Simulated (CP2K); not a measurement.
# Sn2Ir in CP2K: convergence with eps default

Input of the first run (eps default 1.0E-6); the others differ in this setting and in those tied to it:

Contents of sn2ir_converge.inp:

```
&GLOBAL
  PROJECT sn2ir_converge
  RUN_TYPE ENERGY_FORCE
  PRINT_LEVEL LOW
&END GLOBAL
&FORCE_EVAL
  METHOD QS
  STRESS_TENSOR ANALYTICAL
  &DFT
    BASIS_SET_FILE_NAME BASIS_MOLOPT_UZH
    POTENTIAL_FILE_NAME POTENTIAL_UZH
    &MGRID
      CUTOFF 450
      REL_CUTOFF 60
      NGRIDS 5
    &END MGRID
    &QS
      METHOD GPW
      EPS_DEFAULT 1.0E-6
    &END QS
    &KPOINTS
      SCHEME MONKHORST-PACK 6 6 6
      GAMMA_CENTERED T
      SYMMETRY T
      SYMMETRY_BACKEND SPGLIB
    &END KPOINTS
    &SCF
      SCF_GUESS ATOMIC
      EPS_SCF 1.0E-6
      MAX_SCF 100
      ADDED_MOS 15
      CHOLESKY OFF
      EPS_EIGVAL 1.0E-7
      &DIAGONALIZATION ON
        ALGORITHM STANDARD
      &END DIAGONALIZATION
      &MIXING ON
        METHOD BROYDEN_MIXING
        ALPHA 0.4
        BETA 1.5
        NBUFFER 8
      &END MIXING
      &SMEAR ON
        METHOD FERMI_DIRAC
        ELECTRONIC_TEMPERATURE 300.56
      &END SMEAR
    &END SCF
    &XC
      &XC_FUNCTIONAL
        &GGA_X_PBE
        &END GGA_X_PBE
        &GGA_C_PBE
        &END GGA_C_PBE
      &END XC_FUNCTIONAL
    &END XC
    &PRINT
      &KPOINTS ON
      &END KPOINTS
      &MULLIKEN ON
      &END MULLIKEN
      &MO ON
        ENERGIES T
        OCCUPATION_NUMBERS T
        &EACH
          QS_SCF 0
        &END EACH
        ADD_LAST NUMERIC
      &END MO
    &END PRINT
  &END DFT
  &SUBSYS
    &CELL
      A 4.4816427792 0.0000000000 0.0000000000
      B 2.2408213896 3.8812164974 0.0000000000
      C 2.2408213896 1.2937388325 3.6592460061
      PERIODIC XYZ
    &END CELL
    &COORD
      Ir  0.0165551884 -0.0057649002 0.0104032364
      Sn  6.6904383495 3.8831933304 2.7619586337
      Sn  2.2467147499 1.2927090164 0.8878245622
    &END COORD
    &KIND Ir
      BASIS_SET DZVP-MOLOPT-PBE-GTH-q17
      POTENTIAL GTH-PBE-q17
    &END KIND
    &KIND Sn
      BASIS_SET DZVP-MOLOPT-PBE-GTH-q4
      POTENTIAL GTH-PBE-q4
    &END KIND
    &PRINT
      &ATOMIC_COORDINATES ON
      &END ATOMIC_COORDINATES
      &CELL ON
      &END CELL
      &SYMMETRY ON
      &END SYMMETRY
    &END PRINT
  &END SUBSYS
  &PRINT
    &FORCES ON
    &END FORCES
    &STRESS_TENSOR ON
    &END STRESS_TENSOR
  &END PRINT
&END FORCE_EVAL
```

Potentials or basis: POTENTIAL_UZH Ir GTH-PBE-q17, Sn GTH-PBE-q4; DZVP-MOLOPT-PBE-GTH basis.

Launch:

```sh
$ OMP_NUM_THREADS=1 cp2k.psmp -i sn2ir_converge.inp -o sn2ir_converge.out
```

The cell isn't the ideal one: atoms moved at random, drawn with an rms of 0.05 Å.

Hardware: 1 thread of Arm Neoverse V2, on a shared host.

**Question.** The values tried are 1.0E-6, 1.0E-7, 1.0E-8, 1.0E-9, 1.0E-10, 1.0E-11, 1.0E-12, loosest first. From which on does the largest force stay within 0.005 eV/Å of the tightest run that finished?

**Answer.** From 1.0E-7 on.

```
eps default  energy less the tightest run, at zero smearing (meV/atom)  pressure (GPa)  largest force (eV/Å)  SCF cycles  CPU time (s)  peak memory (GiB)
     1.0E-6                                                      -4.49            7.84                 0.357          14            20               0.31
     1.0E-7                                                      -0.34            8.16                 0.350          14            26               0.32
     1.0E-8                                                      -0.02            8.18                 0.350          14            31               0.33
     1.0E-9                                                      -0.01            8.18                 0.350          14            39               0.34
    1.0E-10                                                       0.00            8.18                 0.350          14            47               0.35
    1.0E-11                                                       0.00            8.18                 0.350          14            55               0.36
    1.0E-12                                                       0.00            8.18                 0.350          14            66               0.36
```

Against the tightest run, the energy stays within 1 meV/atom from 1.0E-7 on; the pressure stays within 0.1 GPa from 1.0E-7 on. The tightest run that finished is the yardstick and may itself not be fully converged.

Caveat, for the tightest run too: the basis of atomic orbitals isn't converged, which shifts pressures, moduli and gaps. Spin-orbit coupling is left out, which matters for the levels of Ir.
